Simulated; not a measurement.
**TiRh: further runs on the relaxed cell**

The task here is to estimate one member of a computed series from the others.

Program: an electronic-structure code. Level of theory: DFT PBE, scalar-relativistic, plane waves, PAW. These are calculated values, not measurements.

## Starting point

It takes space group P4/mmm (No. 123, tetragonal). The conventional cell has a = 2.966 Å, b = 2.966 Å, c = 3.407 Å, α = 90.00°, β = 90.00°, γ = 90.00°. Ti (site symmetry 4/mmm) has 8 Rh at 2.70 Å and 4 Ti at 2.97 Å as nearest neighbours. Around Rh (site symmetry 4/mmm) lie 8 Ti at 2.70 Å and 4 Rh at 2.97 Å.

Coordinates:

```
CELL_PARAMETERS angstrom
2.96601 0.00000 0.00000
0.00000 2.96601 0.00000
0.00000 0.00000 3.40660
ATOMIC_POSITIONS crystal
Ti 0.50000 0.50000 0.50000
Rh 0.00000 0.00000 0.00000
```

It is the result of an earlier relaxation at this level (volume 14.98 Å³/atom; gap on the mesh: none (metal)).

Set-up of the first run:

Input file input.yaml:

```yaml
crystal:
  lattice:
    - [2.988, 0.0, 0.0]
    - [0.0, 2.988, 0.0]
    - [0.0, 0.0, 3.35]
  atoms:
    - { symbol: Ti, position: [0.5, 0.5, 0.5] }
    - { symbol: Rh, position: [0.0, 0.0, 0.0] }
basis:
  ecutwfc: 420
kpoints:
  mp_grid: { grid: [14, 14, 12] }
hamiltonian:
  xc: pbe
scf:
  occupations: { method: gaussian, width: 0.1 }
output:
  forces: true
  stress: true
  eigenvalues: true
  populations: true
```

On the command line:

```
> dft run input.yaml --threads 1 --pin off --max-ram 2560MiB --backend cpu --events-out ev --progress --plain --runs-dir out
```

Steps of the session up to this table: The cell as listed, for comparison; Volume × 0.97; Point at V/V0 = 1.03; Volume × 0.94; Volume × 1.06; Point at V/V0 = 0.91; Point at V/V0 = 1.10; Volume × 0.88.

One of the session's tables, all rows but one given; the rest of the session is left out.

It belongs to the step «Equation of state». 

```
volume (Å³/atom)  energy above the lowest point (meV/atom)  pressure (GPa)
          13.186                                     160.0           32.11
          13.636                                      84.6           22.01
          14.085                                      35.3           13.44
          14.535                                       8.2            6.17
          14.984                                       0.0           -0.01
          15.434                                       7.7           -5.26
          15.883                                         ?               ?
          16.483                                      75.0          -14.59
```

Estimate the missing values for volume (Å³/atom) = 15.883.

Worked estimate for «energy above the lowest point (meV/atom)». A straight line through the neighbours (15.434, 7.7) and (16.483, 75.0) gives 7.7 + (75.0 − 7.7) × (15.883 − 15.434) / (16.483 − 15.434) = 36.5; a parabola fitted to 3 rows on both sides gives 28.1.

As computed: energy above the lowest point (meV/atom): 29.0; pressure (GPa): -9.71. In «energy above the lowest point (meV/atom)» the line misses by +7.5 and the parabola by -0.9.

Wall time of the runs with 2 atoms in the input, where recorded: PBE single point, 6.3 s on one thread of Intel Xeon Platinum 8488C (Sapphire Rapids); PBE fixed-volume relaxation (7 runs), 12 to 24 s each on one thread of Intel Xeon Platinum 8488C (Sapphire Rapids); PBE cell relaxation, 47 s on one thread of Intel Xeon Platinum 8259CL (Skylake/Cascade Lake). Each time covers all that its run computed. The hosts were shared, and the program was a development build.
